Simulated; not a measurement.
SnPbTe₂: a fit and a missing row

SnPbTe₂, P4/mmm, a = 4.593 Å, c = 6.493 Å. The structure is a Materials Project entry; whether it is the stable form wasn't checked. The program: PBE, PAW, 420 eV, Γ-centred 8×8×6 mesh on 4 atoms, Gaussian smearing 0.01 eV; no spin polarisation. Shape and atoms are relaxed at each volume; pressure is positive in compression.

```tsv
V (Å³/atom)	P (GPa)
30.137	6.68
31.165	4.56
32.192	2.76
33.220	1.28
34.247	-0.01
35.274	-1.10
36.302	-2.03
37.672	?
```

Question: Take V0 = 34.247 Å³/atom, count pressures from its P0 = -0.01 GPa, fit the third-order Birch–Murnaghan form to the other rows, and predict the missing pressure.

Answer: With the Eulerian strain f = ½[(V0/V)^(2/3) − 1] and y = (P − P0)/[3f(1 + 2f)^(5/2)], the form is the line y = B0 + 1.5 B0 (B0′ − 4) f. Rows (f, y): 0.04448, 40.5; 0.03244, 40.1; 0.02106, 39.5; 0.01025, 39.9; -0.00975, 39.1; -0.01905, 39.0. Means f = 0.01324, y = 39.683; Σ(Δf)² = 0.002986, ΣΔfΔy = 0.06691; the slope is their ratio. y = 39.39 + 22.41 f GPa, so B0 = 39.4 GPa and B0′ = 4 + 2 × (22.41)/(3 × 39.39) = 4.38. At V = 37.672, f = -0.03078, y = 38.70 and P = -3.06 GPa. The run gave -3.05 GPa, so the fit is 0.01 GPa too low, within the rms miss on the fitted rows (0.01 GPa). The form still works here, 22 % of the fitted range beyond its end.

Spin–orbit coupling is left out, which can shift energies with elements as heavy as these.

Wall-clock times with 4 atoms in the input, where recorded: PBE fixed-volume relaxation (7 runs), 28 to 35 s each; PBE cell relaxation, 54 s. They ran on one thread of Intel Xeon Platinum 8488C (Sapphire Rapids). This isn't a like-for-like benchmark. The hosts were shared, so the times are rough. The program was a development build.
